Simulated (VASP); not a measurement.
Here is a VASP 6.6.1 calculation.

The input INCAR:

```
  PREC = Accurate
  ENCUT = 520
  EDIFF = 1E-6
  ISMEAR = 0
  SIGMA = 0.05
  LREAL = False
  LASPH = True
  NELM = 100
  ALGO = Fast
  ISIF = 2
  LWAVE = False
  LCHARG = False
  GGA = PS
  NBANDS = 19
```

KPOINTS

```
Automatic mesh
0
Gamma
  9 9 6
```

POSCAR

```
ZrS2
1.0
    3.6278318689      0.0000000000      0.0000000000
   -1.8139159344      3.1417945591      0.0000000000
    0.0000000000      0.0000000000      5.8856979426
Zr S
1 2
Direct
    0.0000000000      0.0000000000      0.0000000000
    0.3660260527      0.7320521055      0.2710226545
    0.6993593861      0.3987187721      0.7773917549
```

Potentials or basis: VASP PAW PBE potentials, release 64 (Zr_sv, S).

The run is started by

```bash
$ cat potpaw_PBE.64/Zr_sv/POTCAR potpaw_PBE.64/S/POTCAR > POTCAR
$ mpirun -np 1 vasp_std > vasp.out
```

(1) What does it give for the band gap on the k mesh?

(2) What does it give for the largest force?

Results:

(1) 0.76 eV, indirect (least direct gap 1.53 eV).

(2) 2.943 eV/Å.

Caveat: the PAW data sets were made with another functional, which shifts forces and pressure a little; an odd mesh through Γ misses points on the zone boundary, where band edges often lie.

The PBEsol single point behind this (3 atoms in its input) took 2.5 min on one MPI rank of Intel Xeon Platinum 8488C (Sapphire Rapids). The host was shared with other jobs, which can slow a run.
